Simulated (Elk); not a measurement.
Files that Elk wrote for Hg, in atomic units. The calculation used Elk 11.2.3 with local patches, DFT, PBE, all-electron APW+lo, Dirac cores, scalar-relativistic bands.

```
CELL_PARAMETERS angstrom
-2.06969 2.06969 1.80226
2.06969 -2.06969 1.80226
2.06969 2.06969 -1.80226
ATOMIC_POSITIONS crystal
Hg 0.00000 0.00000 0.00000
```

Structure from Materials Project entry mp-569289 (possibly hypothetical), not relaxed further.

The runs use a Γ-centred 12×12×12 k mesh, Fermi–Dirac smearing of 0.0272 eV, R·Kmax = 8 on the mean sphere radius, lmax = 10, no spin polarisation; no run of a second program bears this one out, and levels, gaps and moments can depend on Elk's basis and start.

LINENGY.OUT

```
Species : 1 (Hg), atom : 1
 APW functions :
  l = 0, energy derivative = 0 :   0.1500000000    
  l = 1, energy derivative = 0 :   0.1500000000    
  l = 2, energy derivative = 0 :   0.1500000000    
  l = 3, energy derivative = 0 :   0.1500000000    
  l = 4, energy derivative = 0 :   0.1500000000    
  l = 5, energy derivative = 0 :   0.1500000000    
  l = 6, energy derivative = 0 :   0.1500000000    
  l = 7, energy derivative = 0 :   0.1500000000    
  l = 8, energy derivative = 0 :   0.1500000000    
  l = 9, energy derivative = 0 :   0.1500000000    
  l = 10, energy derivative = 0 :   0.1500000000    
 local-orbital functions :
  l.o. = 1, l = 0, energy derivative = 0 :   0.1500000000    
  l.o. = 1, l = 0, energy derivative = 1 :   0.1500000000    
  l.o. = 2, l = 1, energy derivative = 0 :   0.1500000000    
  l.o. = 2, l = 1, energy derivative = 1 :   0.1500000000    
  l.o. = 3, l = 2, energy derivative = 0 :   0.1500000000    
  l.o. = 3, l = 2, energy derivative = 1 :   0.1500000000    
  l.o. = 4, l = 1, energy derivative = 0 :   0.1500000000    
  l.o. = 4, l = 1, energy derivative = 0 :   -2.186743084    
  l.o. = 5, l = 2, energy derivative = 0 :   0.1500000000    
  l.o. = 5, l = 2, energy derivative = 0 :  -0.9390777673E-01
```

EVALCORE.OUT

```
Species :    1 (Hg), atom :    1
 n =  1, l =  0, k =  1 :   -3051.775315    
 n =  2, l =  0, k =  1 :   -540.2301492    
 n =  2, l =  1, k =  1 :   -518.2153786    
 n =  2, l =  1, k =  2 :   -446.6218414    
 n =  3, l =  0, k =  1 :   -128.0040685    
 n =  3, l =  1, k =  1 :   -118.1107587    
 n =  3, l =  1, k =  2 :   -102.2516457    
 n =  3, l =  2, k =  2 :   -85.91613825    
 n =  3, l =  2, k =  3 :   -82.51880581    
 n =  4, l =  0, k =  1 :   -27.95839732    
 n =  4, l =  1, k =  1 :   -23.71974077    
 n =  4, l =  1, k =  2 :   -19.89027583    
 n =  4, l =  2, k =  2 :   -12.97456622    
 n =  4, l =  2, k =  3 :   -12.26068914    
 n =  4, l =  3, k =  3 :   -3.361596958    
 n =  4, l =  3, k =  4 :   -3.207395206    
 n =  5, l =  0, k =  1 :   -4.084845570
```

EFG.OUT

```
(electric field gradient tensor is in Cartesian coordinates)
Species :    1 (Hg), atom :    1
 EFG tensor :
 -0.3897284633E-01  0.3838614968E-16 -0.2442405734E-17
  0.3838614968E-16 -0.3897284633E-01  0.2468625133E-16
 -0.2442405734E-17  0.2468625133E-16  0.7794569266E-01
 trace :   0.6245004514E-15
 eigenvalues :
 -0.3897284633E-01 -0.3897284633E-01  0.7794569266E-01
```

(1) Convert the first atom's largest eigenvalue in EFG.OUT to Vzz in SI units.

(2) The reference level, the Fermi level, lies at 0.11376 Ha. How far below it, in eV, is the 4d3/2 level of the first atom?

Results:

(1) Elk prints second derivatives of an electron's potential energy, so Vzz = −(0.0779) × 9.7174×10²¹ V/m² = -0.76×10²¹ V/m².

(2) 356.15 eV.

Time and hardware: the Elk run behind this took 71 s on one thread (processor not recorded). Launch command: `OMP_NUM_THREADS=1 elk`.
